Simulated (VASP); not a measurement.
# Core-level shifts with a core hole: hole put on the wrong species

Each of these inputs has this fault, where another one for the same material works. The last column compares the two results.

| Material | Functional | What happens |
|---|---|---|
| O₃, molecule in box | PBE | shift against the first site off by up to 9.510 eV |
| Nb, slab | PBE | shift against the first site off by up to 2.166 eV |
| CdTe, slab | PBE | shift against the first site off by up to 2.556 eV |
| Bi₂Se₃, sheet | PBEsol | shift against the first site off by up to 0.066 eV |
| ZnSe, slab | LDA | shift against the first site off by up to 0.075 eV |
| Ta, slab | PBE | shift against the first site off by up to 3.933 eV |
| InP, slab | PBEsol | shift against the first site off by up to 0.861 eV |
| MgTe, slab | PBEsol | shift against the first site off by up to 2.543 eV |

The input for O₃ that works:

INCAR:
```
SYSTEM = O
GGA = PE
PREC = Accurate
ENCUT = 500
EDIFF = 1E-5
LREAL = .FALSE.
LASPH = .TRUE.
ALGO = Normal
NELM = 120
LWAVE = .FALSE.
LCHARG = .FALSE.
ISMEAR = 0
SIGMA = 0.05
ICORELEVEL = 2
CLNT = 1
CLN = 1
CLL = 0
CLZ = 1
NBANDS = 18
```

KPOINTS:
```
k-points
0
Gamma
  1 1 1
```

POSCAR.step1:
```
O
1.0
   11.0000000000      0.0000000000      0.0000000000
    0.0000000000     11.0000000000      0.0000000000
    0.0000000000      0.0000000000     10.0000000000
O O
1 2
Direct
    0.4699681800      0.4586000000      0.4794900000
    0.5679318200      0.4387545500      0.5363800000
    0.4344318200      0.5650636400      0.4704200000
```

POSCAR.step2:
```
O
1.0
   11.0000000000      0.0000000000      0.0000000000
    0.0000000000     11.0000000000      0.0000000000
    0.0000000000      0.0000000000     10.0000000000
O O
1 2
Direct
    0.5679318200      0.4387545500      0.5363800000
    0.4699681800      0.4586000000      0.4794900000
    0.4344318200      0.5650636400      0.4704200000
```

Commands (each step's output is kept before the next begins):
```
cat potpaw_PBE.64/O/POTCAR potpaw_PBE.64/O/POTCAR > POTCAR
cp POSCAR.step1 POSCAR
mpirun -np 4 vasp_gam > vasp.out
rm WAVECAR CHG
cp POSCAR.step2 POSCAR
mpirun -np 4 vasp_gam > vasp.out
```

Changes against the working input:
```
(all steps)
- CLNT = 1
+ CLNT = 2
```

The working inputs serve as the yardstick here. Their own meshes and cutoffs needn't be converged.

Time and hardware: 24 timed runs behind this (inputs of 3 to 72 atoms) needed 24 s to 4.8 h of wall time each (median 15 min), on 4 MPI ranks of various AMD EPYC and Intel Xeon processors. For example: LDA relaxation (72 atoms), 2.4 h; PBEsol relaxation (3 runs, 45 to 54 atoms), 2.6 to 3.4 h each; PBE relaxation (4 runs, 3 to 63 atoms), 4.9 min to 4.8 h each. The times give a sense of scale, and aren't a controlled comparison. The hosts were shared with other jobs.
